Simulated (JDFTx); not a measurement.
# TiS: equation of state with PBE

TiS:

```
CELL_PARAMETERS angstrom
3.26717 0.00000 0.00000
-1.63359 2.82945 0.00000
0.00000 0.00000 3.21706
ATOMIC_POSITIONS crystal
Ti 0.66667 0.33333 0.00000
S 0.00000 0.00000 0.50000
```

The cell comes from a database or a generator and needn't be the stable form of this composition.

* Program: JDFTx 1.7.0 (patched build)
* Task: equation of state
* Functional: PBE
* Potentials or basis: PseudoDojo-SR-PBE-0.5-standard
* Cutoff: 1143 eV
* Density cutoff: 4572 eV
* k mesh: 9 × 9 × 8
* Occupations: fermi-dirac, width 0.05 eV
* Spin: no spin polarisation

```
Equilibrium volume                        : 14.89 Å³/atom
Bulk modulus at fixed shape and positions : 143 GPa
Pressure derivative of the bulk modulus   : 4.4
```

Energy against volume, from the lowest point:
```csv
volume (Å³/atom),energy (meV/atom)
13.978,27.85
14.275,12.17
14.572,3.12
14.870,0.00
15.167,2.22
15.465,9.24
15.762,20.55
```

Caveat: the cell was scaled at fixed shape and fractional positions, which overstates the stiffness of a crystal with free parameters, most of all of layers and chains.
